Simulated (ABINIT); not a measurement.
# CuCl2 (P1) in ABINIT: single point with PBEsol

Aim: the single point of CuCl2 with PBEsol.

Program: ABINIT 10.8.3 (patched build). These are calculated values, not measurements. Logs are shortened: lines on timing, memory, paths and dates and some standing lists are left out, and cuts for length are marked. The log counts tension as positive stress, the text compression.

## Step 1: The cell of the first run

The typed cell holds 3 atoms: a = 4.521 Å, b = 4.521 Å, c = 4.318 Å, α = 90.00°, β = 90.00°, γ = 90.00°.

The cell comes from a database or a generator and needn't be the stable form of this composition.

## Step 2: Single point, PBEsol (atoms moved at random, drawn with an rms of 0.05 Å)

File run.abi:

```
# Pseudopotentials
pp_dirpath "./"
pseudos "Cu.upf, Cl.upf"

# Structure
acell 3*1.0 Angstrom
rprim
     4.5206480000     0.0000000000     0.0000000000
     0.0000000000     4.5206480000     0.0000000000
     0.0000000000     0.0000000000     4.3177120000
ntypat 2
znucl 29 17
natom 3
typat 1 2 2
xred
    -0.0088300000     0.0002340000     0.0105820000
     0.0086820000     0.5000540000     0.0000230000
     0.5074080000     0.0076100000     0.0008160000
chkprim 0
chksymtnons 0
tolsym 1.0e-6

# Plane-wave basis
ecut 46.0

# k points
kptopt 1
ngkpt 6 6 6
nshiftk 1
shiftk 0.0 0.0 0.0

# Exchange and correlation
ixc -116133

# Bands and occupations
nband 21
occopt 3
tsmear 0.00183747

# SCF cycle
nstep 100
tolvrs 1.0e-10

# Output
iomode 3
prtwf 0
prteig 0
prtebands 0
enunit 2
prtvol 2
prtden 1
prtvha 1
prtvclmb 1
prtpot 1
prtelf 1
```

Potentials or basis: PseudoDojo NC SR PBEsol v0.4.1 standard.

Run with:

```sh
$ abinit run.abi > log 2>&1
```

run.abo:

```text
.Version 10.8.3 of ABINIT
 Symmetries : space group P1 (#  1); Bravais aP (primitive triclinic)
================================================================================
 Values of the parameters that define the memory need of the present run
     intxc =       0    ionmov =       0      iscf =       7    lmnmax =       6
     lnmax =       6     mgfft =      54  mpssoang =       3    mqgrid =    3001
     natom =       3  nloc_mem =       1    nspden =       1   nspinor =       1
    nsppol =       1      nsym =       1    n1xccc =    2501    ntypat =       2
    occopt =       3   xclevel =       2
       mpw =        8924          nfft =      145800          nkpt =         112
================================================================================
================================================================================

--------------------------------------------------------------------------------
------------- Echo of variables that govern the present computation ------------
--------------------------------------------------------------------------------
 -outvars: echo values of preprocessed input variables --------
            acell      1.8897261259E+00  1.8897261259E+00  1.8897261259E+00 Bohr
              amu      6.35460000E+01  3.54527000E+01
          chkprim           0
      chksymtnons           0
             ecut      4.60000000E+01 Hartree
           enunit           2
              ixc     -116133
         kptrlatt        6    0    0      0    6    0      0    0    6
          kptrlen      4.89557590E+01
            natom           3
            nband          21
            ngfft          54      54      50
             nkpt         112
            nstep         100
             nsym           1
           ntypat           2
           occopt           3
        prtebands           0
           prteig           0
           prtelf           1
           prtpot           1
         prtvclmb           1
           prtvha           1
           prtvol           2
            prtwf           0
            rprim      4.5206480000E+00  0.0000000000E+00  0.0000000000E+00
                       0.0000000000E+00  4.5206480000E+00  0.0000000000E+00
                       0.0000000000E+00  0.0000000000E+00  4.3177120000E+00
          spgroup           1
           tolsym      1.00000000E-06
           tolvrs      1.00000000E-10
           tsmear      1.83747000E-03 Hartree
            typat      1  2  2
           xangst     -3.9917321840E-02  1.0578316320E-03  4.5690028384E-02
                       3.9248265936E-02  2.2605681150E+00  9.9307376000E-05
                       2.2938129604E+00  3.4402131280E-02  3.5232529920E-03
            xcart     -7.5432805957E-02  1.9990120718E-03  8.6341640331E-02
[... 1522 lines left out ...]
  -2.97978   -2.90524   -2.46789   -2.31703   -2.28212   -2.15070   -1.50233   -1.37095
  -1.32626    2.54906    5.83576    8.74323    8.93924
 kpt#   3, nband= 21, wtk=  0.00926, kpt=  0.3333  0.0000  0.0000 (reduced coord)
-112.10160  -69.85244  -69.84230  -69.30285  -15.06349  -14.46651   -5.61473   -4.36060
  -3.32686   -3.09796   -2.44105   -2.31377   -2.25210   -2.12865   -1.52557   -1.23218
  -1.11779    4.08119    6.53356    7.84821    8.43636
 kpt#   4, nband= 21, wtk=  0.00463, kpt=  0.5000  0.0000  0.0000 (reduced coord)
-112.10160  -69.85245  -69.84231  -69.30285  -14.83197  -14.67494   -5.85306   -4.20125
  -3.55175   -3.17393   -2.47786   -2.31242   -2.26268   -2.11875   -1.49780   -1.19286
  -0.99550    5.15271    6.95067    7.51260    8.30554
 kpt#   5, nband= 21, wtk=  0.00926, kpt=  0.0000  0.1667  0.0000 (reduced coord)
[... 416 lines left out ...]
-112.10160  -69.85240  -69.84235  -69.30287  -14.81669  -14.62455   -5.79292   -4.17229
  -3.52666   -3.42614   -2.78098   -2.35931   -2.29775   -2.15016   -1.33477   -1.21512
  -1.18142    4.85582    6.44917    7.86765    9.18659
 kpt# 110, nband= 21, wtk=  0.00926, kpt=  0.1667  0.5000  0.5000 (reduced coord)
-112.10160  -69.85241  -69.84235  -69.30287  -14.76841  -14.61658   -5.98133   -4.66881
  -3.91934   -3.41500   -3.04078   -1.97727   -1.94373   -1.87298   -1.20743   -1.10733
  -0.69629    4.48184    6.62480    7.59155    8.98845
 kpt# 111, nband= 21, wtk=  0.00926, kpt=  0.3333  0.5000  0.5000 (reduced coord)
-112.10160  -69.85244  -69.84235  -69.30287  -14.66694  -14.60106   -6.49434   -5.03329
  -4.39482   -3.39265   -3.30622   -1.83610   -1.63645   -1.41432   -1.19324   -0.75854
   0.52550    3.79117    7.12914    7.20840    8.24894
 kpt# 112, nband= 21, wtk=  0.00463, kpt=  0.5000  0.5000  0.5000 (reduced coord)
-112.10160  -69.85245  -69.84235  -69.30287  -14.61066  -14.59639   -6.76663   -5.10369
  -4.57493   -3.40159   -3.38002   -1.82172   -1.59109   -1.18632   -1.17801   -0.51551
   1.08064    3.45573    6.92831    7.86298    7.89547
 Total charge density [el/Bohr^3]
)     Maximum=    4.4532E+00  at reduced coord.    0.9444    0.9630    0.0200
)Next maximum=    4.4531E+00  at reduced coord.    0.9444    0.9630    0.0000
)     Minimum=    1.6422E-04  at reduced coord.    0.5000    0.5000    0.5000
)Next minimum=    1.6440E-04  at reduced coord.    0.5185    0.5000    0.5000
   Integrated=    3.3000E+01

--- !EnergyTerms
iteration_state     : {dtset: 1, }
comment             : Components of total free energy in Hartree
kinetic             :  9.82626624161367E+01
hartree             :  1.10889578019300E+02
xc                  : -3.19207663494799E+01
Ewald energy        : -8.54171254354215E+01
psp_core            :  2.19157907427558E+00
local_psp           : -2.87086185274752E+02
non_local_psp       : -2.91200348789842E+01
internal            : -2.22200292428926E+02
'-kT*entropy'       : -1.02946598279119E-03
total_energy        : -2.22201321894909E+02
total_energy_eV     : -6.04640599444991E+03
band_energy         : -2.79127878583347E+01
...

 Cartesian components of stress tensor (hartree/bohr^3)
  sigma(1 1)=  6.68869790E-05  sigma(3 2)=  1.27086692E-07
  sigma(2 2)=  8.84253027E-05  sigma(3 1)= -1.16947332E-06
  sigma(3 3)= -1.43672544E-06  sigma(2 1)=  8.27869753E-07

-Cartesian components of stress tensor (GPa)         [Pressure= -1.5091E+00 GPa]
- sigma(1 1)=  1.96788286E+00  sigma(3 2)=  3.73901957E-03
- sigma(2 2)=  2.60156222E+00  sigma(3 1)= -3.44070930E-02
- sigma(3 3)= -4.22699219E-02  sigma(2 1)=  2.43567690E-02

== END DATASET(S) ==============================================================
================================================================================

 -outvars: echo values of variables after computation  --------
            acell      1.8897261259E+00  1.8897261259E+00  1.8897261259E+00 Bohr
           etotal     -2.2220132189E+02
            fcart      8.6734183534E-03 -8.6029344901E-04  4.9301234595E-04
                       1.5548199349E-03  1.1443042523E-03 -2.4802713854E-04
                      -1.0228238288E-02 -2.8401080332E-04 -2.4498520741E-04
            rprim      4.5206480000E+00  0.0000000000E+00  0.0000000000E+00
                       0.0000000000E+00  4.5206480000E+00  0.0000000000E+00
                       0.0000000000E+00  0.0000000000E+00  4.3177120000E+00
           strten      6.6886979005E-05  8.8425302674E-05 -1.4367254415E-06
                       1.2708669201E-07 -1.1694733224E-06  8.2786975295E-07
           xangst     -3.9917321840E-02  1.0578316320E-03  4.5690028384E-02
                       3.9248265936E-02  2.2605681150E+00  9.9307376000E-05
                       2.2938129604E+00  3.4402131280E-02  3.5232529920E-03
             xred     -8.8300000000E-03  2.3400000000E-04  1.0582000000E-02
                       8.6820000000E-03  5.0005400000E-01  2.3000000000E-05
                       5.0740800000E-01  7.6100000000E-03  8.1600000000E-04
 Calculation completed.
```

It took 25 min on 1 thread of Arm Neoverse V1, shared host; peak memory 0.4 GiB.

Results:

```yaml
Free_energy: -6046.4060 eV
Pressure: -1.5 GPa
Largest_force: 0.526 eV/Å
Band_gap_on_the_k_mesh: none (metal or under the smearing width)
Valence_electrons_inside_the_program's_atomic_spheres: Cu 17.27; Cl 5.03, 5.02
```

Forces in eV/Å, atoms in the order of the input:
```
Cu   0.446 -0.044  0.025
Cl   0.080  0.059 -0.013
Cl  -0.526 -0.015 -0.013
```

Caveat: an odd number of electrons without spin polarisation forces a metal; a magnetic or distorted state may lie lower; the run has no spin polarisation; semilocal functionals often make such compounds metallic where correlation or magnetic order opens a gap, which also shifts bond lengths.
